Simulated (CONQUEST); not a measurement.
**NbIr under changes of volume**

One of the cells (15.684 Å³/atom); the others are scaled copies at fixed shape and fractional positions:

```
Ir Nb
1.0
     2.85035    0.00000    0.00000
     0.00000    2.85035    0.00000
     0.00000    0.00000    3.86100
Ir Nb
1 1
Direct
  0.00000 0.00000 0.00000
  0.50000 0.50000 0.50000
```

```yaml
Program: CONQUEST 1.3
Functional: PBEsol
Potentials_or_basis: PseudoDojo NC PBE, DZP, grid of 32 × 32 × 36 points
k_mesh: 9 × 9 × 7
Occupations: fermi-dirac, width 0.05 eV
Spin: no spin polarisation
```

| volume (Å³/atom) | energy over the lowest point (meV/atom) | pressure (GPa) |
| --- | --- | --- |
| 14.743 | ? | ? |
| 15.057 | 29.31 | 14.4 |
| 15.371 | 8.43 | 7.3 |
| 15.684 | 0.00 | 1.5 |
| 15.998 | 2.45 | -3.8 |
| 16.312 | 15.14 | -9.0 |
| 16.625 | 37.73 | -13.7 |

Question: What does the run at 14.743 Å³/atom give?

Answer: Energy over the lowest point 64.49 meV/atom; pressure 22.0 GPa.

Worked out: A Birch-Murnaghan fit of order 3 (a polynomial in V^(-2/3)) to the other rows has its minimum at 15.77 Å³/atom with B0 = V·E''(V) = 281 GPa (rough, since the energies scatter) at fixed shape and positions, which overstates the stiffness. It gives 62.97 meV/atom at 14.743 Å³/atom, against the run's 64.49, and -dE/dV = 20.7 GPa, against 22.0.

Energies are extrapolated to zero smearing.

Caveats: the potentials were made for another functional, which shifts forces and pressure; the basis of atomic orbitals isn't converged, which shifts pressures, moduli and gaps.

Time and hardware: 7 timed runs behind this (PBEsol equation of state) took 62 to 66 s of wall time each (median 64 s), on one thread of AMD EPYC 9R45 (Zen 5). Launch command: `OMP_NUM_THREADS=1 Conquest`. The hosts were shared with other jobs, which can slow a run.
